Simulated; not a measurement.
NiO2: the effect of functional

NiO2:

```
Ni O
1.0
     2.78000    0.00000    0.00000
    -1.39000    2.40755    0.00000
     0.00000    0.00000    4.58728
Ni O
1 2
Direct
  0.00000 0.00000 0.50000
  0.33333 0.66667 0.29396
  0.66667 0.33333 0.70604
```

The cell comes from a database or a generator and needn't be the stable form of this composition.

The cell isn't the ideal one: volume scaled by 0.98.

Alike in all runs:

| Item | Value |
| --- | --- |
| Program | unnamed code |
| Task | single point |
| Potentials or basis | all-electron LAPW, scalar-relativistic |
| Cutoff | 446 eV (chosen from the basis error) |
| Basis error allowed | 0.002 eV/atom |
| k mesh | 11 × 11 × 6 |
| Occupations | fermi-dirac, width 0.05 eV |
| Spin | collinear spin, ferromagnetic start |
| Starting moments | [1.0, 0.0, 0.0] μB |

```csv
functional,gap on the mesh (eV),pressure (GPa),largest force (eV/Å)
LDA,0.85,-7.3,0.59
PBEsol,?,?,?
r2SCAN,1.42,-1.2,0.14
```

Question: What does the run with functional PBEsol give?

Answer: gap on the mesh 0.92 eV; pressure -0.7 GPa; largest force 0.21 eV/Å.

Caveats: an odd mesh through Γ misses points on the zone boundary, where band edges often lie; the starting moments weren't kept.

Runs at the PBE level aren't shown here.

Wall time of the runs with 3 atoms in the input: LDA single point, 30 s; PBEsol single point, 34 s; r2SCAN single point, 46 s. They ran on 4 threads of Intel Xeon at 2.7 GHz. The times give a sense of scale, and aren't a controlled comparison. The hosts were shared with other jobs. The program was a development build.
